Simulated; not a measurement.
# Pb: equation of state with PBE

The system is Pb.

```
CELL_PARAMETERS angstrom
3.48000 0.00000 0.00000
-1.74000 3.01377 0.00000
0.00000 0.00000 5.59000
ATOMIC_POSITIONS crystal
Pb 0.66667 0.33333 0.75000
Pb 0.33333 0.66667 0.25000
```

This isn't the form of Pb at room conditions, which is fcc.

- Program: an electronic-structure code
- Task: equation of state
- Functional: PBE
- Potentials or basis: built-in PAW
- Cutoff: 420 eV
- Density cutoff: 1680 eV
- k mesh: 9 × 9 × 5
- Occupations: fermi-dirac, width 0.05 eV
- Spin: no spin polarisation

| Quantity | Value |
| --- | --- |
| Equilibrium volume | 32.13 Å³/atom (rough: see the caveat) |
| Bulk modulus at fixed shape and positions | 35 GPa (rough) |

Energy against volume, from the lowest point:
```csv
volume (Å³/atom),energy (meV/atom)
27.555,95.25
28.141,68.03
28.727,46.08
29.314,28.80
29.900,15.66
30.486,6.20
31.073,0.00
```

All runs of the series together: 11 s on 2 threads of Intel(R) Xeon(R) Processor @ 2.70GHz (shared host).

Caveat: the minimum lies near or beyond the end of the volumes run; the cell was scaled at fixed shape and fractional positions, which overstates the stiffness of a crystal with free parameters, most of all of layers and chains. The run has no spin-orbit coupling, so splittings on Pb are missing.
